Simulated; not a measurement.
Below is a relaxed structure of VS2. It was relaxed at this level from a Materials Project cell.

All numbers below come from DFT PBE, scalar-relativistic, plane waves, PAW. Cutoff 420 eV, Γ-centred mesh, Gaussian smearing, collinear spin.

```yaml
crystal:
  lattice:
    - [3.18015, 0.00000, 0.00000]
    - [-1.59008, 2.75409, 0.00000]
    - [0.00000, 0.00000, 13.72417]
  atoms:
    - { symbol: V, position: [0.66667, 0.33333, 0.75000] }
    - { symbol: V, position: [0.33333, 0.66667, 0.25000] }
    - { symbol: S, position: [0.33333, 0.66667, 0.85844] }
    - { symbol: S, position: [0.66667, 0.33333, 0.35844] }
    - { symbol: S, position: [0.33333, 0.66667, 0.64156] }
    - { symbol: S, position: [0.66667, 0.33333, 0.14156] }
```

Energies over the elements count from the elements' standard structures at the same level, with no fitted energy shifts.

**Question.** What space group does it have?

**Answer.** P6_3/mmc (No. 194), the 2H molybdenite type. Conventional cell: a = 3.180 Å, c = 13.724 Å. Around V lie 6 S at 2.36 Å; S is surrounded by 3 V at 2.36 Å.

**Question.** How far does it lie from the elements in energy?

**Answer.** −0.89 eV/atom. A negative formation energy is needed for stability but isn't enough: competing phases decide.

**Question.** Is it a metal?

**Answer.** Yes, bands cross the Fermi level on the 12×12×4 mesh.

**Question.** Which magnetic moments does it keep?

**Answer.** 0.31 μB per atom net, the space between the atoms included; by site: V 0.8 (×2) μB.

The last run used collinear spin, a 12×12×4 mesh (in the run's order of axes) for its 6-atom cell and Gaussian smearing of 0.10 eV. Weakly bound directions are ill-defined at this level, which has no dispersion term. No Hubbard U is applied to the 3d shell of V. The reference form of S is held partly by dispersion forces, which this level lacks. The magnetic state reached may not be the lowest. Symmetry constrained the relaxation, so the result can be a saddle point.

Wall time of the runs with 6 atoms in the input, where recorded: PBE single point, 8.7 s; PBE cell relaxation (2 runs), 52 s to 3.6 min each. They ran on one thread of Intel Xeon Platinum 8488C (Sapphire Rapids). Launch command: `dft run input.yaml --threads 1 --pin off --max-ram 2560MiB --backend cpu --events-out ev --progress --plain --runs-dir out`. The times give a sense of scale, and aren't a controlled comparison. The hosts were shared with other jobs. The program was a development build.
